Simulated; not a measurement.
**Ga on a P site in Ga2AsP**

Computed with DFT PBE, scalar-relativistic, plane waves, PAW. Run with 420 eV cutoff, 2×2×2 k-mesh, shifted by half a step, Gaussian smearing of 0.01 eV, no spin polarisation.

Host crystal, relaxed:

```yaml
crystal:
  lattice:
    - [1.98816, 1.14787, 6.49807]
    - [-1.98816, 1.14787, 6.49807]
    - [0.00000, -2.29573, 6.49807]
  atoms:
    - { symbol: Ga, position: [0.99746, 0.99746, 0.99746] }
    - { symbol: Ga, position: [0.50264, 0.50264, 0.50264] }
    - { symbol: P, position: [0.62505, 0.62505, 0.62505] }
    - { symbol: As, position: [0.12485, 0.12485, 0.12485] }
```

Supercell of 28 atoms, rows in host cell vectors: 0 2 -1; -1 0 2; 2 -1 0. Atoms relax at the host's cell from a start displaced at random by 0.05 Å near the defect, so other minima may exist. The cell is small, so energies carry finite-size errors of tenths of an eV. The host's Kohn–Sham gap is 0.73 eV. Atoms are taken from and returned to the elements' standard states.

Defect: Ga on a P site at (0.625, 0.625, 0.625) of the host cell.

Task: What is the formation energy of the neutral defect?

Result: 2.22 eV.

Task: Does the neutral defect carry a moment, and how do its surroundings relax?

Result: The neutral run had no spin polarisation, so a moment wasn't tested. The nearest neighbours before are 1 Ga at 2.39 Å, 3 Ga at 2.42 Å; after relaxation the atoms near the site are 1 Ga at 2.42 Å, 2 Ga at 2.44 Å, 1 Ga at 2.56 Å; the largest move is 0.09 Å.

Cost: 5 of the runs behind this (inputs of 2 to 28 atoms) took 5.6 s to 2.9 min of wall time each (median 20 s), on 1 to 4 threads of Arm Neoverse V2 (where recorded). Of these: PBE single point, 20 s on 4 threads; PBE relaxation, 2.9 min on 4 threads. The times give a sense of scale, and aren't a controlled comparison. Some machines were shared, so the times are rough. The program was a development build.
